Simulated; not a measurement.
Energy ranking of Ba2Bi3 structures

Level of theory: DFT PBE, scalar-relativistic, plane waves, PAW. All cells share a 420 eV cutoff and Γ-centred k meshes spaced at most about 0.3 Å⁻¹ (about 0.25 or finer for metals, 2π included). No spin polarisation.

The zero of energy is the elements' standard structures at the same level; no fitted shifts are applied.

These are static total energies at zero pressure. Only the structures computed here compete, so a lower one can exist. These runs have no spin–orbit coupling, which can matter for Bi.

Invented guesses and database cells were relaxed alike, and ends that match in structure were merged. ΔE counts from the first row. Coordination counts all near atoms (those within 1.25 times the shortest distance at each site; a plus sign parts nearer from farther groups; a slash parts the counts of unlike sites). The ends were matched against large subsets of the Crystallography Open Database and the Materials Project, so a missing match doesn't prove that a structure is unreported.

```csv
#,reached from,type and space group,atoms,Å³/atom,coordination,ΔE (meV/atom),gap on mesh (eV),in databases
1,a measured cell (COD),Immm (No. 71),5,39.7,"Ba 8+3, Bi 4+4/9",0,0.00,COD
2,"Er2Si3 type (Pmm2), changed on relaxing",Pmmm (No. 47),5,40.9,"Ba 8/8+10, Bi 8/9",61,0.00,no match
3,La2O3 type (P-3m1),P-3m1 (No. 164),5,46.2,"Ba 7, Bi 3+1/6",140,0.00,no match
```

The lowest: Space group Immm (No. 71), orthorhombic, a = 4.883 Å, b = 7.929 Å, c = 10.267 Å. Ba is surrounded by 8 Bi at 3.69–3.75 Å, 7 Ba at 4.56–4.88 Å and 2 Bi at 4.57 Å; Bi on a site of symmetry mmm is surrounded by 4 Bi at 3.38 Å and 4 Ba at 3.75 Å; Bi on a site of symmetry m2m has 3 Bi at 3.26–3.38 Å and 6 Ba at 3.69–3.72 Å. Its energy over the elements is −0.79 eV/atom. It is a structure that the Crystallography Open Database (COD) lists.

```
CELL_PARAMETERS angstrom
-2.44141 3.96438 5.13346
2.44141 -3.96438 5.13346
2.44141 3.96438 -5.13346
ATOMIC_POSITIONS crystal
Ba 0.72225 0.22225 0.50000
Ba 0.27775 0.77775 0.50000
Bi 0.00000 0.00000 0.00000
Bi 0.70553 0.50000 0.20553
Bi 0.29447 0.50000 0.79447
```

The second: Space group Pmmm (No. 47), orthorhombic, a = 4.774 Å, b = 5.238 Å, c = 8.176 Å. Ba on its first site has 8 Bi at 3.89 Å; Ba on its second site has 8 Bi at 3.54–3.62 Å; Bi on a site of symmetry mm2 is surrounded by 1 Bi at 3.19 Å, 2 Bi at 3.45 Å, 2 Ba at 3.62 Å and 4 Ba at 3.89 Å; around Bi on a site of symmetry mmm lie 4 Bi at 3.45 Å and 4 Ba at 3.54 Å. Counting all near atoms, the first has Ba 8+3, Bi 4+4/9 and the second has Ba 8/8+10, Bi 8/9. Cells relaxed within their symmetry can be saddle points. Some types were kept out of the candidates beforehand, so the set may lack a known form.
